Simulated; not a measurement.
Runs of the program on LaSi3Ir. It takes space group I4mm (No. 107, tetragonal). The conventional cell has a = 4.278 Å, b = 4.278 Å, c = 9.830 Å, α = 90.00°, β = 90.00°, γ = 90.00°. Ir (site symmetry 4mm) has 5 Si at 2.38 to 2.40 Å as nearest neighbours. La (site symmetry 4mm) is surrounded by 12 Si at 3.15 to 3.34 Å and 5 Ir at 3.39 Å. Si (site symmetry 4mm) is surrounded by 1 Ir at 2.40 Å and 4 Si at 2.60 Å. Si (site symmetry 2mm) is surrounded by 2 Ir at 2.38 Å and 2 Si at 2.60 Å.

| task | level | U | cell | hubbard projectors | double counting | target pressure (GPa) | gap on the mesh (eV) | pressure (GPa) | relaxed volume (Å³/atom) | largest force (eV/Å) |
| --- | --- | --- | --- | --- | --- | --- | --- | --- | --- | --- |
| density of states | PBE+U | Ir d U = 3 eV, La f U = 3 eV | as given | ortho-atomic (the default) | fll (the default) | - | none | 2.7 | - | 0.28 |
| density of states | PBE+U | Ir d U = 6 eV, La f U = 6 eV | as given | ortho-atomic (the default) | fll (the default) | - | none | 3.1 | - | 0.16 |
| density of states | PBE+U | Ir d U = 4 eV, La f U = 4 eV | as given | ortho-atomic (the default) | fll (the default) | - | none | 2.9 | - | 0.24 |
| relaxation of cell and atoms | LDA | - | relaxed | - | - | - | none | 0.0 | 17.46 | - |
| relaxation of cell and atoms | PBE | - | relaxed to 2 GPa | - | - | 2 | none | 2.0 | - | - |
| density of states | PBE+U | Ir d U = 8 eV, La f U = 8 eV | as given | ortho-atomic (the default) | fll (the default) | - | none | 3.4 | - | 0.15 |
| density of states | PBE | - | as given | - | - | - | none | 2.4 | - | (a) |
| relaxation of cell and atoms | PBE | - | relaxed to 5 GPa | - | - | 5 | none | 5.0 | - | - |
| relaxation of cell and atoms | PBE | - | relaxed | - | - | - | none | 0.0 | 18.28 | - |
| density of states | PBE+U | Ir d U = 2 eV, La f U = 2 eV | as given | ortho-atomic (the default) | fll (the default) | - | none | 2.6 | - | 0.33 |
| density of states | PBE+U | Ir d U = 5 eV, La f U = 5 eV | as given | ortho-atomic (the default) | fll (the default) | - | none | 3.0 | - | (b) |

Alike in all rows: potentials or basis built-in PAW; no spin polarisation; k mesh 7 × 7 × 7; cutoff (eV) 420; smearing fermi-dirac 0.05 eV.

Q: Fill in the values left out.

A: (a) 0.42; (b) 0.20.

Caveats: the density of states is complete only up to the lowest level of the last band computed (some runs); the magnetic or orbital state may not be the lowest (some runs); U without spin polarisation on a metal has little footing (some runs); the U is typed as a test and isn't derived for this compound (some runs); the plane-wave basis is chosen anew once the cell has moved, so the energies of steps on either side of that aren't comparable (some runs); the PAW data sets come from PBE, with cores solved anew for the run's functional, which leaves a small shift of forces and pressure (some runs).

A k mesh can miss the band edges, and the runs leave out spin-orbit coupling on Ir, La.

A gap of «none» marks a metal or a gap under the smearing width.

Run times: 11 timed runs behind this (inputs of 5 atoms) needed 14 to 38 s of wall time each (median 17 s), on 2 threads of Arm Neoverse V2. Of these: PBE cell relaxation (3 runs), 31 to 32 s each; LDA cell relaxation, 38 s. Launch command: `dft run input.yaml --threads 2 --pin off --max-ram 5632MiB --backend cpu --events-out ev --progress --plain --runs-dir out`. The times give a sense of scale, and aren't a controlled comparison. The hosts were shared, and the program was a development build.
